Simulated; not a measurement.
# InSb, one cell by several methods

```
CELL_PARAMETERS angstrom
2.91900 0.02189 0.02189
0.04213 5.61800 0.04213
0.02300 0.02300 3.06600
ATOMIC_POSITIONS crystal
In 0.00000 0.00000 0.00000
Sb 0.00000 0.50000 0.75000
```

Atoms are numbered in the order listed.

Conventional cell: a = 2.919 Å, b = 3.066 Å, c = 5.618 Å, α = 89.14°, β = 89.14°, γ = 89.14°. In (atom 1) has 2 Sb at 2.90 to 2.92 Å and 4 In at 2.92 to 3.07 Å as nearest neighbours. Sb (atom 2) is surrounded by 2 In at 2.90 to 2.92 Å and 4 Sb at 2.92 to 3.07 Å.

The geometry is COD entry 1540804, unchecked; take it as a test cell. Its inner coordinates are ideal values, not refined ones. The listed cell was then made from it by scaling, straining or moving an atom.

No spin–orbit coupling, which matters for the heavy atoms here.

Levels of theory: DFT, PBE, PAW with the program's default frozen-core files, scalar-relativistic; DFT, PBE, all-electron PAW with datasets made for the crystal, scalar-relativistic; DFT, PBE, all-electron LAPW, scalar-relativistic.

For PAW: a Γ-centred 12×7×12 k mesh, Fermi–Dirac smearing of 0.05 eV, cutoff 420 eV, no spin polarisation. The crystal-made all-electron datasets (AE datasets) take a cutoff of 240 eV at this cell. LAPW targets a basis error of 1 meV/atom. The runs share mesh, smearing and spin set-up. Plane-wave (PAW) pressures include the program's estimate of the Pulay term.

Stress and pressure are positive in compression.

The change that made this cell: equal xy, yz and zx engineering shear strains of +1.5 %.

| quantity | PAW | AE datasets | LAPW |
| --- | --- | --- | --- |
| pressure (GPa) | 9.86 | 9.87 | 9.87 |
| stress xx (GPa) | 11.04 | 11.05 | 11.05 |
| stress yy (GPa) | 13.02 | 13.03 | 13.04 |
| stress zz (GPa) | 5.52 | 5.53 | 5.54 |
| stress yz (GPa) | -0.31 | -0.31 | -0.31 |
| stress xz (GPa) | 0.30 | 0.30 | 0.30 |
| stress xy (GPa) | -0.23 | -0.23 | -0.23 |
| force on In1, z (eV/Å) | 0.214 | 0.215 | 0.215 |
| force on Sb2, z (eV/Å) | -0.214 | -0.215 | -0.215 |

PAW's pressure differs from the LAPW value by about 0.01 GPa or less.

Cost: 3 timed runs behind this (inputs of 2 atoms) needed 77 s to 3.8 min of wall time each, on one thread (processor not recorded). The program was a development build.
